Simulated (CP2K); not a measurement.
## BeSe under changes of volume

One of the cells (16.290 Å³/atom); the others are scaled copies at fixed shape and fractional positions:

```xyz
2
Lattice="3.5850 0.0000 0.0000 1.7925 3.1047 0.0000 1.7925 1.0349 2.9272" Properties=species:S:1:pos:R:3 pbc="T T T"
Se    5.3775    3.1047    2.1954
Be    0.0000    0.0000    0.0000
```

- Program: CP2K 2026.2
- Functional: LDA
- Potentials or basis: GTH_POTENTIALS Se GTH-PADE-q6, Be GTH-PADE-q4; TZVP-MOLOPT-PBE-GTH basis
- Density cutoff: 11565 eV
- k mesh: 9 × 9 × 9
- Occupations: fermi-dirac, width 0.05 eV
- Spin: no spin polarisation

```tsv
volume (Å³/atom)	energy over the lowest point (meV/atom)	pressure (GPa)	gap on the mesh (eV)
15.313	35.32	8.6	3.18
15.639	20.18	6.3	3.24
15.965	9.52	4.2	3.30
16.290	?	?	?
16.616	0.00	0.6	3.40
16.942	0.47	-1.0	3.45
17.268	3.97	-2.4	3.49
```

What does the run at 16.290 Å³/atom give?

Energy over the lowest point 2.91 meV/atom; pressure 2.3 GPa; gap on the mesh 3.35 eV.

Worked out: A Birch-Murnaghan fit of order 3 (a polynomial in V^(-2/3)) to the other rows has its minimum at 16.73 Å³/atom with B0 = V·E''(V) = 82 GPa and B' = 3.8. It gives 2.93 meV/atom at 16.290 Å³/atom, against the run's 2.91, and -dE/dV = 2.3 GPa, against 2.3. A straight line through the other rows of the gap, of slope 2.59 eV per unit of ln V, gives 3.35 eV, against the run's 3.35.

Energies are extrapolated to zero smearing.

Caveats: an odd mesh through Γ misses points on the zone boundary, where band edges often lie; the basis of atomic orbitals isn't converged, which shifts pressures, moduli and gaps. Spin-orbit coupling on Se is left out.

Time and hardware: 7 timed runs behind this (LDA single point; inputs of 2 atoms) took 10 to 14 s of wall time each (median 11 s), on one thread of Arm Neoverse V2. Launch command: `OMP_NUM_THREADS=1 cp2k.psmp -i bese_eos.inp -o bese_eos.out`. The hosts were shared with other jobs.
